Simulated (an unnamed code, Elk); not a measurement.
**How settings move the results for TiRh**

```
CELL_PARAMETERS angstrom
2.98800 0.00000 0.00000
0.00000 2.98800 0.00000
0.00000 0.00000 3.35000
ATOMIC_POSITIONS crystal
Ti 0.50000 0.50000 0.50000
Rh 0.00000 0.00000 0.00000
```

Atoms are numbered in the order listed.

The cell is COD entry 1523124, as deposited and not checked against the literature; nothing was relaxed.

Spin polarisation is left out, and whether a magnetic state lies lower isn't shown here.

Sphere radii of the base run: Ti 2.25, Rh 2.44 bohr.

Method: Elk 11.2.3 with local patches, DFT, PBE, all-electron APW+lo, Dirac cores, scalar-relativistic bands.

Settings: a Γ-centred 10×10×9 k mesh, Fermi–Dirac smearing of 0.0816 eV, R·Kmax = 8 on the mean sphere radius, lmax = 10, no spin polarisation; the unnamed code's LAPW agrees with Elk's plain run of this crystal in finding no gap (where the two part, Elk's levels and gaps are left out). One setting is then changed at a time. Where lmaxapw falls under 7, lmaxo is cut to it too; an energy that falls with a smaller angular cutoff is a truncation error, not a better state.

```tsv
lmaxapw	free energy less the base's (meV/atom)	Ti1 1s below the Fermi level (eV)	charge in the sphere of Ti1 (e)	loops	basis size at Γ
10 (base)	0.0	4862.86	20.032	18	175
4	?	4862.85	20.032	18	175
5	-71.8	4862.86	20.033	18	175
6	-23.9	4862.86	20.033	18	175
8	?	4862.86	20.032	18	175
12	0.3	4862.86	20.032	18	175
```

Give the missing entry: row "4", column "free energy less the base's (meV/atom)".

-247.

Fill in "free energy less the base's (meV/atom)" for the row "8".

-3.9.

Wall-clock times with 2 atoms in the input: unnamed code, 27 s, on one thread of Arm Neoverse V1 or Arm Neoverse V2 (where recorded). The times give a sense of scale. Some hosts were shared with other jobs. The unnamed code was a development build.
